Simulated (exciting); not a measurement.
The system is OsRu.

```xyz
2
Lattice="2.7270 0.0000 0.0000 -1.3635 2.3617 0.0000 0.0000 0.0000 4.3003" Properties=species:S:1:pos:R:3 pbc="T T T"
Os    0.0000    1.5744    2.1502
Ru    0.0000    0.0000    0.0000
```

The cell comes from a database or a generator and needn't be the stable form of this composition.

* Program: exciting sodium
* Task: single point
* Functional: PBEsol
* Potentials or basis: all-electron LAPW+lo, shipped species files, valence relativity iora*
* rgkmax: 9
* k mesh: 11 × 11 × 6
* Occupations: fermi-dirac, width 0.05 eV
* Spin: no spin polarisation
* gmaxvr (cutoff of density and potential): 14 1/bohr
* lmaxapw (and lmaxmat): 10
* lmaxvr: 8
* nempty: 18
* Valence relativity: iora*
* epsengy: 1e-05 Ha
* epspot: 1e-05 Ha
* maxscl: 60
* Muffin-tin radii: Os 2.3, Ru 2.3 bohr

On this cell: largest force under 0.003 eV/Å; band gap on the k mesh none (metal or under the smearing width).

The same run follows on a disturbed copy (atoms moved at random, drawn with an rms of 0.05 Å):

```xyz
2
Lattice="2.7270 0.0000 0.0000 -1.3635 2.3617 0.0000 0.0000 0.0000 4.3003" Properties=species:S:1:pos:R:3 pbc="T T T"
Os    0.0406    1.5986    2.1680
Ru   -0.0030   -0.0186    0.0207
```

Q: What does the disturbed cell give?

A: The energy (extrapolated to zero smearing) moves by +6.8 meV/atom; largest force 0.435 eV/Å; band gap on the k mesh none (metal or under the smearing width).

Forces on the atoms (eV/Å):
```
Os  -0.312 -0.301  0.042
Ru   0.312  0.301 -0.042
```

Caveats: the free energy is that total less TS from the occupations.

Time and hardware: of two timed runs behind this (PBEsol single point; inputs of 2 atoms), the shorter took 2.6 min of wall time and the longer 14 min, on one thread of Arm Neoverse V2. Launch command: `OMP_NUM_THREADS=1 exciting_smp`. The hosts were shared with other jobs, which can slow a run.
